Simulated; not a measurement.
Input and command of a calculation (plane waves; scalar-relativistic PAW potentials unless the input names others):

```yaml
crystal:
  lattice:
    - [-1.6037697628, 1.6037697628, 1.5646534271]
    - [1.6037697628, -1.6037697628, 1.5646534271]
    - [1.6037697628, 1.6037697628, -1.5646534271]
  atoms:
    - { symbol: Mo, position: [0.0, 0.0, 0.0] }
basis:
  ecutwfc: 420
kpoints:
  mp_grid: { grid: [26, 26, 26] }
hamiltonian:
  xc: pbesol
scf:
  occupations: { method: gaussian, width: 0.15 }
  max_iter: 50
output:
  forces: true
  eigenvalues: true
  stress: true
magnetization:
  spin_polarized: 2.5
```

```bash
dft run input.yaml --threads 2 --pin off --max-ram 5120MiB --backend cpu --events-out ev --progress --plain --runs-dir out
```

What will the program do with this input?

The program refuses it, because of a value of the wrong type (magnetization.spin_polarized: not typed → 2.5). Without that key it is accepted.

Abridged log:
```
Error: YAML parse error: error: line 22 column 19: invalid boolean (strict mode expects true/false)
  --> <input>:22:19
   |
20 |   stress: true
21 | magnetization:
22 |   spin_polarized: 2.5
   |                   ^ invalid boolean (strict mode expects true/false)
```